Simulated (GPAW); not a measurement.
# Cu in GPAW: further runs, part 2 of 2

GPAW 26.7.0. Earlier steps stand in the parts before.

### Step 5. Relaxation of the atoms, PBE (the (0 0 1) slab of Cu, cut from the database cell, not relaxed)

Input file run.py:

```python
import numpy as np
from ase import Atoms
from ase.io import write
from ase.optimize import BFGS
from gpaw import GPAW, PW

atoms = Atoms(['Cu', 'Cu', 'Cu', 'Cu', 'Cu'],
              cell=[[2.5307640267, 0, 0.0],
                    [-1.2653820133, 2.1917059381, 0.0],
                    [0.0, 0.0, 23.261815]],
              scaled_positions=[[0.0, 0.0, 0.322416802],
                                [0.33333333, 0.66666666, 0.4112084018],
                                [0.0, 0.0, 0.5000000017],
                                [0.66666667, 0.33333334, 0.5887916016],
                                [0.0, 0.0, 0.6775832015]],
              pbc=True)
atoms.pbc = (True, True, False)

calc = GPAW(mode=PW(450),
            xc='PBE',
            kpts={'size': (12, 12, 1), 'gamma': True},
            occupations={'name': 'fermi-dirac', 'width': 0.05},
            nbands=51,
            convergence={'density': 1e-05, 'energy': 1e-05},
            maxiter=150,
            poissonsolver={'dipolelayer': 'xy'},
            txt='gpaw.txt')
atoms.calc = calc
opt = BFGS(atoms, trajectory='relax.traj', logfile='-')
done = opt.run(fmax=0.02, steps=60)
calc.write('gs.gpw')
write('result.traj', atoms)
print('Converged:', done)
print('Cell:', atoms.cell.cellpar().round(4))
print('Volume:', round(atoms.get_volume(), 4))
print(atoms.get_scaled_positions().round(5))

v = calc.get_electrostatic_potential().mean(axis=(0, 1))
z = np.arange(len(v)) * atoms.cell[2, 2] / len(v)
ef = calc.get_fermi_level()
np.savetxt('planar.dat', np.c_[z, v], fmt='%.4f')
below, above = np.interp([1.5, atoms.cell[2, 2] - 1.5], z, v) - ef
print(f'Work functions: bottom {below:.4f} eV, top {above:.4f} eV')
print('Dipole moment:', *calc.get_dipole_moment().round(5), 'e A')
```

Potentials or basis: GPAW PAW data sets (gpaw-data 1.2.1), pw.

The run is started by

```bash
> OMP_NUM_THREADS=1 python run.py
```

gpaw.txt:

```text
__  _  _
 | _ |_)|_||  |
 |__||  | ||/\| - 26.7.0

Input parameters:
  mode=PW(ecut=450.00000000000006),
  convergence={'density': 1e-05, 'energy': 1e-05},
  kpts=MonkhorstPack(size=(12, 12, 1), gamma=True),
  maxiter=150,
  nbands=51,
  occupations=Occupations(name='fermi-dirac', width=0.05),
  poissonsolver=PoissonSolver(dipolelayer='xy'),
  xc=XC(name='PBE')

Diagonalizing LCAO Hamiltonian
Converting LCAO to pw mode

       Cu

           Cu

       Cu

        Cu

       Cu

Atoms  # Å, Bohr magnetons
|   | symbol |        x |        y |         z |    initial magnetic moments |
|---|--------|----------|----------|-----------|-----------------------------|
| 0 |     Cu | 0.000000 | 0.000000 |  7.500000 | ( 0.0000,  0.0000,  0.0000) |
| 1 |     Cu | 0.000000 | 1.461137 |  9.565454 | ( 0.0000,  0.0000,  0.0000) |
| 2 |     Cu | 0.000000 | 0.000000 | 11.630908 | ( 0.0000,  0.0000,  0.0000) |
| 3 |     Cu | 1.265382 | 0.730569 | 13.696361 | ( 0.0000,  0.0000,  0.0000) |
| 4 |     Cu | 0.000000 | 0.000000 | 15.761815 | ( 0.0000,  0.0000,  0.0000) |

Unit cell  # Å
| periodic |         x |        y |         z |   lengths |     angles |
|----------|-----------|----------|-----------|-----------|------------|
|      yes |  2.530764 | 0.000000 |  0.000000 |  2.530764 |  90.000000 |
|      yes | -1.265382 | 2.191706 |  0.000000 |  2.530764 |  90.000000 |
|       no |  0.000000 | 0.000000 | 23.261815 | 23.261815 | 120.000000 |

Number of symmetries: 12
Symmetry operations  # r_c * U_cc + t_c -> r_c
|    | kind |            matrix            |
|----|------|------------------------------|
|  0 |  σ   |  1, 1, 0,  0,-1, 0,  0, 0, 1 |
|  1 |  S6  |  1, 1, 0, -1, 0, 0,  0, 0,-1 |
|  2 |  E   |  1, 0, 0,  0, 1, 0,  0, 0, 1 |
|  3 |  C2  |  1, 0, 0, -1,-1, 0,  0, 0,-1 |
|  4 |  C2  |  0, 1, 0,  1, 0, 0,  0, 0,-1 |
|  5 |  C3  |  0, 1, 0, -1,-1, 0,  0, 0, 1 |
|  6 |  S6  |  0,-1, 0,  1, 1, 0,  0, 0,-1 |
|  7 |  σ   |  0,-1, 0, -1, 0, 0,  0, 0, 1 |
|  8 |  σ   | -1, 0, 0,  1, 1, 0,  0, 0, 1 |
|  9 |  i   | -1, 0, 0,  0,-1, 0,  0, 0,-1 |
| 10 |  C3  | -1,-1, 0,  1, 0, 0,  0, 0, 1 |
| 11 |  C2  | -1,-1, 0,  0, 1, 0,  0, 0,-1 |

BZ-sampling:
  Number of BZ points: 144
  Number of IBZ points: 19

  Monkhorst-Pack size: [12, 12, 1]
  Monkhorst-Pack shift: [0.041666666666666664, 0.041666666666666664, 0.0]

K-points  # in reciprocal-cell coordinates
|     |                                coordinates |     weight |
|-----|--------------------------------------------|------------|
|   0 | ( -0.00000000,  -0.00000000,   0.00000000) | 0.00694444 |
|   1 | (  0.08333333,  -0.00000000,   0.00000000) | 0.04166667 |
|   2 | (  0.16666667,  -0.08333333,   0.00000000) | 0.04166667 |
|   3 | (  0.16666667,  -0.00000000,   0.00000000) | 0.04166667 |
|   4 | (  0.25000000,  -0.08333333,   0.00000000) | 0.08333333 |
|   5 | (  0.25000000,  -0.00000000,   0.00000000) | 0.04166667 |
|   6 | (  0.33333333,  -0.16666667,   0.00000000) | 0.04166667 |
|   7 | (  0.33333333,  -0.08333333,   0.00000000) | 0.08333333 |
|   8 | (  0.33333333,  -0.00000000,   0.00000000) | 0.04166667 |
|   9 | (  0.33333333,   0.33333333,   0.00000000) | 0.01388889 |
| ... |                                            |            |
|  18 | (  0.50000000,   0.50000000,   0.00000000) | 0.02083333 |

Plane wave coefficients: 2859
Cutoff: 450.00000000000006 eV

Spin-components: 1 (collinear spins)
Bands:           51
Projectors:      30
Spin-degeneracy: 2
Datatype:        complex128

Parallelization:
  kpt:    1
  domain: 1
  band:   1

Density:
  Valence electrons: 55.0
  Components: 1
  Grid points: [ 14  14 120]
  Charge: 0.0  # |e|

Potential:
  Grid points: [ 14  14 120]

species:
  Cu:
    name:    Copper
    Z:       29.0
    valence: 11
    core:    18
    charge:  0.0  # [|e|]
    compensation charges:
      type: gauss
      rc: 0.33  # [Å]
      lmax: 2
    cutoffs:
      filter: 2.06  # [Å]
      core: 2.43  # [Å]
    projectors
    | kind |    occ | energy [eV] | rcut [Å] |
    |------|--------|-------------|----------|
    |   4s |  1.000 |      -4.609 |    1.164 |
    |   4p |  0.000 |      -0.698 |    1.164 |
    |   3d | 10.000 |      -5.039 |    1.058 |
    |    s |        |      22.603 |    1.164 |
    |    p |        |      26.513 |    1.164 |
    |    d |        |      22.172 |    1.058 |

    Using partial waves for Cu as LCAO basis

Reference energy: -225107.259206  # eV

eigensolver:
  PPCG
  Converge bands: occupied
  niter=2

density mixing:
  MSR1-Mixer
  Pratt-step length: 0.05
  Maximum mixing coefficient: 0.75
  Old densities: 10
  SVD Regularization: 0.005
  Good broyden scale: 1.0
  Trust region scale: 1.0
  Backstep threshold: 4.0
  History deletion threshold: 6.0
  Fourier metric: weight=20.0, sigma=0.015

occupation numbers:
  Fermi-Dirac:
    width: 0.0500  # eV

<gpaw.new.pw.poisson.DipoleLayerPWPoissonSolver object>
xc functional:
  name: PBE with 2 nearest neighbor stencil

convergence criteria:
- Maximum integral of absolute [dens]ity change: 1e-05 electrons / valence electron
- Maximum [total energy] change in last 3 cyles: 1e-05 eV / valence electron
- Maximum integral of absolute [eigenst]ate change: 4e-08 eV^2 / valence electron
maximum number of iterations: 150

SCF iterations
|iter     | |      energy | eigst |  dens |
|---------|-|-------------|-------|-------|
|iter:   1| |  -21.494369 | +0.17 |       |
|iter:   2| |  -19.975548 | -1.80 | -0.92 |
|iter:   3| |  -44.077066 | -0.54 | -1.00 |
|iter:   4| |  -30.167460 | -0.11 | -0.58 |
|iter:   5| |  -28.035727 | -1.12 | -0.92 |
|iter:   6| |  -21.349647 | -1.79 | -1.03 |
|iter:   7| |  -17.684838 | -1.57 | -1.27 |
|iter:   8| |  -17.505995 | -2.88 | -1.69 |
|iter:   9| |  -17.390961 | -3.52 | -1.87 |
|iter:  10| |  -17.287900 | -3.55 | -1.97 |
|iter:  11| |  -17.296911 | -3.98 | -2.05 |
|iter:  12| |  -17.245008 | -2.54 | -2.03 |
|iter:  13| |  -17.185360 | -2.93 | -1.99 |
|iter:  14| |  -17.149029 | -3.86 | -2.33 |
|iter:  15| |  -17.145983 | -4.28 | -2.74 |
|iter:  16| |  -17.145597 | -5.37 | -2.98 |
|iter:  17| |  -17.145757c| -5.45 | -3.19 |
|iter:  18| |  -17.145799c| -6.37 | -3.54 |
|iter:  19| |  -17.145780c| -7.49c| -4.33 |
|iter:  20| |  -17.145788c| -8.30c| -4.64 |
|iter:  21| |  -17.145784c| -8.17c| -4.77 |
|iter:  22| |  -17.145784c| -8.83c| -5.44c|

Converged in 22 steps
Energy contributions relative to reference atoms: (reference = -225107.259206)

Energy contributions:
  Kinetic:         -59.694765
  Coulomb:          46.533638
  Zero:              0.690184
  External:          0.000000
  Xc:               -4.665847
  Entropy:          -0.017989
  Spinorbit:         0.000000
  ----------------------------
  Free energy:     -17.154778
  Extrapolated:    -17.145784

dipole moment: (-8.269051, -14.322417, -0.000019)  # |e|*Ang

Fermi level: 1.132
Eigenvalues  # (at kpt = [-0.000, -0.000, 0.000])
| band index |      eig [eV] | occ [0-2] |
|------------|---------------|-----------|
|          0 |        -8.096 |     2.000 |
|        ... |               |           |
|         23 |        -0.681 |     2.000 |
|         24 |        -0.681 |     2.000 |
|         25 |        -0.548 |     2.000 |
|         26 |        -0.548 |     2.000 |
|         27 |        -0.485 |     2.000 |
|         28 |        -0.485 |     2.000 |
[... 8 lines left out ...]
|         37 |        10.689 |     0.000 |
|         38 |        13.706 |     0.000 |
|        ... |               |           |
|         50 |        24.397 |     0.000 |
[... 693 lines left out ...]
Energy contributions:
  Kinetic:         -63.140548
  Coulomb:          49.184429
  Zero:              0.680140
  External:          0.000000
  Xc:               -3.879340
  Entropy:          -0.024149
  Spinorbit:         0.000000
  ----------------------------
  Free energy:     -17.179468
  Extrapolated:    -17.167393

dipole moment: (-8.263915, -14.313521, -0.000127)  # |e|*Ang

Fermi level: 1.082
Eigenvalues  # (at kpt = [-0.000, -0.000, 0.000])
| band index |      eig [eV] | occ [0-2] |
|------------|---------------|-----------|
|          0 |        -7.954 |     2.000 |
|        ... |               |           |
|         23 |        -0.680 |     2.000 |
|         24 |        -0.680 |     2.000 |
|         25 |        -0.548 |     2.000 |
|         26 |        -0.548 |     2.000 |
|         27 |        -0.504 |     2.000 |
|         28 |        -0.504 |     2.000 |
[... 8 lines left out ...]
|         37 |        10.479 |     0.000 |
|         38 |        13.657 |     0.000 |
|        ... |               |           |
|         50 |        24.491 |     0.000 |

No gap
No difference between direct/indirect transitions
vacuum-level: 5.909  # V
Workfunctions: 4.827, 4.827 eV (top, bottom)

Forces  # eV/Ang
|        x |        y |        z |
|----------|----------|----------|
|  0.00000 | -0.00000 |  0.00534 |  # Cu   0
| -0.00000 | -0.00000 | -0.00098 |  # Cu   1
|  0.00000 |  0.00000 |  0.00000 |  # Cu   2
| -0.00000 |  0.00000 |  0.00098 |  # Cu   3
| -0.00000 |  0.00000 | -0.00534 |  # Cu   4

# Writing to gs.gpw (mode='')
```

Wall time 7.3 min (1 thread of Arm Neoverse V2, shared host); peak memory 0.22 GiB.

What came out:

| Item | Value |
| --- | --- |
| Free energy | -17.1795 eV |
| Energy gained by relaxing | 4.3 meV/atom |
| Ionic steps | 8 |
| Largest force after relaxing | 0.005 eV/Å |
| Band gap on the k mesh | none (metal or under the smearing width) |
| Dipole across the slab | 0.00 e·Å |
| Work function of the upper face | 4.83 eV |
| Work function of the lower face | 4.83 eV |

Forces in eV/Å, atoms in the order of the input:
```
Cu   0.000  0.000  0.005
Cu   0.000  0.000 -0.001
Cu   0.000  0.000  0.000
Cu   0.000  0.000  0.001
Cu   0.000  0.000 -0.005
```

Step by step:
```tsv
step	energy change (eV)	largest force (eV/Å)
1	0.0000	0.2339
2	-0.0014	0.2196
3	-0.0124	0.1923
4	-0.0135	0.2008
5	-0.0174	0.1759
6	-0.0198	0.1139
7	-0.0214	0.0284
8	-0.0216	0.0053
```

Final structure:
```yaml
crystal:
  lattice:
    - [2.53076, 0.00000, 0.00000]
    - [-1.26538, 2.19171, 0.00000]
    - [0.00000, 0.00000, 23.26181]
  atoms:
    - { symbol: Cu, position: [0.00000, 0.00000, 0.31742] }
    - { symbol: Cu, position: [0.33333, 0.66667, 0.40893] }
    - { symbol: Cu, position: [0.00000, 0.00000, 0.50000] }
    - { symbol: Cu, position: [0.66667, 0.33333, 0.59107] }
    - { symbol: Cu, position: [0.00000, 0.00000, 0.68258] }
```

Caveat: the cutoff is short for stress and forces, so pressures can be off by a GPa or more; the real-space grid changes only in steps as the cell moves.
